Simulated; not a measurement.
**LiPd: stiffness from a series of strains**

```xyz
2
Lattice="2.7670 0.0000 0.0000 -1.3835 2.3963 0.0000 0.0000 0.0000 4.1490" Properties=species:S:1:pos:R:3 pbc="T T T"
Li    1.3835    0.7988    0.0000
Pd    0.0000    0.0000    2.0745
```

Atom numbers follow the list: Li1, Pd2.

The cell is COD entry 1540314, as deposited and not checked against the literature; nothing was relaxed.

Spin polarisation is left out, and whether a magnetic state lies lower isn't shown here.

These are results of an electronic-structure code, DFT, PBEsol, all-electron LAPW, scalar-relativistic, not measurements.

Sampling and basis: a Γ-centred 14×14×8 k mesh, Fermi–Dirac smearing of 0.05 eV, basis error target 0.25 meV/atom, no spin polarisation.

The strain is applied along the Cartesian axes of the cell as listed (γ is the engineering shear, twice εxy = εyz = εzx). Fractional coordinates are held (clamped ions).

σ is the change of stress from the unstrained cell, whose pressure is -1.92 GPa (positive in compression); in σ tension is positive, so slopes are stress–strain coefficients at that pressure. In a metal the k mesh adds noise.

Only quantities that a quadratic follows smoothly over the whole series are listed; rougher ones are left out.

```
      γ  σxy (GPa)  σyz (GPa)
-0.0200      -1.15      -0.46
 0.0000       0.00       0.00
 0.0100       0.58       0.24
 0.0200       1.17       0.48
```

Question: Fit the series and read off the stiffness at zero strain.

Answer: Least-squares fits y = p0 + p1 x + p2 x² to the rows give σxy (GPa): p1 = 58, p2 = 27; σyz (GPa): p1 = 23.5, p2 = 23.

Question: One run, at γ = -0.0100, is withheld. Predict its row.

Answer: The fits give -0.58, -0.23; the run gave -0.58, -0.23.

Timing: 5 timed runs behind this (inputs of 2 atoms) took 53 s to 1.9 min of wall time each (median 1.9 min), on one thread of Arm Neoverse V1 or Intel Xeon 6975P-C (Granite Rapids). Launch command: `dft run input.yaml --threads 1 --pin off --max-ram 3072MiB --backend cpu --events-out ev --progress --plain --runs-dir out`. The hosts were shared with other jobs. The program was a development build.
